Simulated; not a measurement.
## EuCd2P2

Method: PBE+U (U_eff = 6 eV on Eu 4f), scalar-relativistic; collinear spin; PAW, 420 eV, 6×6×4 k-mesh, Gaussian smearing of 0.05 eV. The datasets are the program's generated set soft_2.

```
CELL_PARAMETERS angstrom
4.36530 0.00000 0.00000
-2.18265 3.78046 0.00000
0.00000 0.00000 7.21177
ATOMIC_POSITIONS crystal
Cd 0.66667 0.33333 0.36272
Cd 0.33333 0.66667 0.63728
Eu 0.00000 0.00000 0.00000
P 0.66667 0.33333 0.75137
P 0.33333 0.66667 0.24863
```

The chain of runs began from a structure of the Materials Project database, expanded in volume; all values here are this work's own. Such entries can be computed or ordered models and not known phases.

Magnetic state: ferromagnetic, site spin moments Eu 6.89 μB.

The cell has space group P-3m1 (read at 0.01 Å). In it the stress is 0.00, 0.00, 0.01, 0.00, 0.00, 0.00 GPa and the largest force component 0.001 eV/Å. Each change below starts from this cell, without further relaxation. Stress is in GPa, positive in compression, in the order xx, yy, zz, yz, xz, xy; energies are counted from the cell above.

Q: What happens when atom 1 (Cd) is moved by 0.20 Å along x?

A: The energy changes by 89.3 meV per cell, and the force on it along the shift is -0.915 eV/Å (−F/u = 4.57 eV/Å²). Stress: 0.67, 0.21, 0.25, -0.16, -0.62, 0.96. The gap on the mesh goes from 0.39 eV to 0.37 eV.
| atom | Fx (eV/Å) | Fy | Fz |
| --- | --- | --- | --- |
| Cd1 | -0.915 | -0.235 | 0.125 |
| Cd2 | 0.141 | 0.025 | 0.033 |
| Eu3 | 0.053 | -0.010 | -0.015 |
| P4 | -0.033 | -0.003 | -0.011 |
| P5 | 0.754 | 0.223 | -0.131 |
In a harmonic crystal the energy would rise by −½F·u = ½ × 4.57 × 0.20² eV = 91.5 meV, which matches.

Q: A single strain component, atoms carried along, gave the stress 0.03, 0.03, 0.02, -0.01, 0.11, -0.91. Which component, and about how large?

A: An engineering strain of 2 % in xy; the energy changes by 6.8 meV per cell.

Q: All atoms and the cell are disturbed at random:
```
CELL_PARAMETERS angstrom
4.35403 -0.00065 0.03769
-2.17758 3.78747 -0.03281
0.06227 -0.02663 7.28642
ATOMIC_POSITIONS crystal
Cd 0.69544 0.34436 0.34470
Cd 0.36147 0.68795 0.64378
Eu 0.99893 0.00656 0.00772
P 0.64415 0.33206 0.74333
P 0.30001 0.62908 0.26046
```
Give the energy change, the stress and the forces.

A: 357.3 meV per cell; stress 2.98, 0.96, -0.07, 0.18, -1.25, 0.99 GPa.
| atom | Fx (eV/Å) | Fy | Fz |
| --- | --- | --- | --- |
| Cd1 | -1.485 | -0.937 | 0.811 |
| Cd2 | -0.517 | -0.257 | -0.146 |
| Eu3 | 0.001 | -0.226 | -0.464 |
| P4 | 0.591 | 0.214 | 0.375 |
| P5 | 1.410 | 1.205 | -0.577 |

Scalar-relativistic only: spin–orbit splittings of the heavy atoms' levels are missing. The run wasn't fully tested for a lower electronic state. Site moments are of spin, integrated over atomic spheres. No antiparallel order was tried.

The restoring force on the shifted Cd is balanced mostly by P5 (0.754 eV/Å), while P4, directly above it along z, barely responds. The shift stretches and compresses the Cd–P bonds within the puckered layer but only bends the axial one, and bending a covalent bond costs far less than changing its length.

The mirror plane normal to x makes the energy even in this displacement, so no cubic term enters and the harmonic estimate holds well. The y and z forces are nevertheless anharmonic, since the same mirror forbids them at first order. Because every periodic image of Cd1 moves too, 4.57 eV/Å² describes a rigid sublattice shift, not the stiffness felt by a single displaced atom.

The Eu moment fits a half-filled 4f shell, hence Eu²⁺ donating two electrons to a Cd–P framework, in line with Zintl counting and a gap. The compound is known to order antiferromagnetically at low temperature, so the gap of the ferromagnetic state, where exchange with Eu can split the band edges, needn't be that of the ground state.

Time and hardware: 4 timed runs behind this (inputs of 5 atoms) took 24 to 41 s of wall time each, on 4 threads of Arm Neoverse V2. Launch command: `dft run input.yaml --threads 4 --pin off --max-ram 7168MiB --backend cpu --events-out ev --progress --plain --runs-dir out`. The hosts were shared with other jobs. The program was a development build.
